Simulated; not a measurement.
The system is NaFeAs.

```
CELL_PARAMETERS angstrom
3.87677 0.00000 0.00000
0.00000 3.87677 0.00000
0.00000 0.00000 7.32217
ATOMIC_POSITIONS crystal
As 0.00000 0.50000 0.78628
As 0.50000 0.00000 0.21372
Fe 0.50000 0.50000 0.00000
Fe 0.00000 0.00000 0.00000
Na 0.50000 0.00000 0.64282
Na 0.00000 0.50000 0.35718
```

The cell is a database's computed one.

- Program: an electronic-structure code
- Task: relaxation of cell and atoms
- Functional: PBE
- Potentials or basis: built-in PAW
- Cutoff: 420 eV (not typed: the program's choice for these potentials)
- k mesh: 7 × 7 × 4
- Occupations: fermi-dirac, width 0.05 eV
- Spin: collinear spin, ferromagnetic start
- Starting moments: [0.0, 0.0, 3.0, 3.0, 0.0, 0.0] μB

At the start: volume 18.34 Å³/atom.

Where does the relaxation end?

It ends after 7 steps and the volume is 17.84 Å³/atom (-2.8 %); space group P4/nmm (No. 129, to 0.05 Å); moment 2.54 μB per cell.

The path:
```csv
step,energy change (eV),largest force (eV/Å),volume (Å³)
1,0.0000,0.4557,110.05
2,-0.0451,0.3345,108.81
3,-0.0928,0.2719,107.43
4,-0.1100,0.0872,106.87
5,-0.1111,0.0337,106.89
6,-0.1113,0.0023,107.01
7,-0.1108,0.0024,107.01
```

Final structure:
```cif
data_structure
_symmetry_space_group_name_H-M 'P 1'
_symmetry_Int_Tables_number 1
_cell_length_a 3.7905
_cell_length_b 3.7905
_cell_length_c 7.4481
_cell_angle_alpha 90.000
_cell_angle_beta 90.000
_cell_angle_gamma 90.000
_cell_volume 107.01
loop_
_atom_site_label
_atom_site_type_symbol
_atom_site_fract_x
_atom_site_fract_y
_atom_site_fract_z
_atom_site_occupancy
As1 As 0.00000 0.50000 0.80449 1
As2 As 0.50000 0.00000 0.19551 1
Fe1 Fe 0.50000 0.50000 0.00000 1
Fe2 Fe 0.00000 0.00000 0.00000 1
Na1 Na 0.50000 0.00000 0.64715 1
Na2 Na 0.00000 0.50000 0.35285 1
```

Caveat: the plane-wave basis is chosen anew once the cell has moved, so the energies of steps on either side of that aren't comparable; only a ferromagnetic start was run, and an antiferromagnetic order may lie lower in energy.

Time and hardware: the PBE cell relaxation behind this (6 atoms in its input) needed 2.4 min on 2 threads of Arm Neoverse V1, with a peak memory of 0.59 GiB. Command: `dft run input.yaml --threads 2 --pin off --max-ram 5632MiB --backend cpu --events-out ev --progress --plain --runs-dir out`. The host was shared, and the program was a development build.
